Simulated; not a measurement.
Runs of the program on Fe. Symmetry: Im-3m, No. 229, cubic system. The conventional cell has a = 2.886 Å, b = 2.886 Å, c = 2.886 Å, α = 90.00°, β = 90.00°, γ = 90.00°. Fe (site symmetry m-3m) is surrounded by 8 Fe at 2.50 Å.

| fixed moment (μB) | pressure (GPa) | moment (μB) |
| --- | --- | --- |
| 3.8 | 40.1 | 3.80 |
| 1.5 | (a) | 1.50 |
| 3.0 | 9.4 | 3.00 |
| 2.2 | -10.5 | 2.20 |
| 0.8 | -23.6 | 0.80 |

Alike in all rows: task single point; level PBE; potentials or basis built-in PAW; spin collinear, ferromagnetic start; cell as given; k mesh 11 × 11 × 11; cutoff (eV) 420; smearing fermi-dirac 0.05 eV.

Q: Estimate the missing entries.

A: (a) -19.2.

Caveats: the total moment is fixed, so each spin has its own Fermi level; the thresholds are loose for stress; the pressure on the cell as given is tens of GPa (some runs).

Run times: 5 timed runs behind this (PBE single point) needed 0.78 to 1.1 s of wall time each (median 1.1 s), on 2 threads of Arm Neoverse V2. The hosts were shared, and the program was a development build.
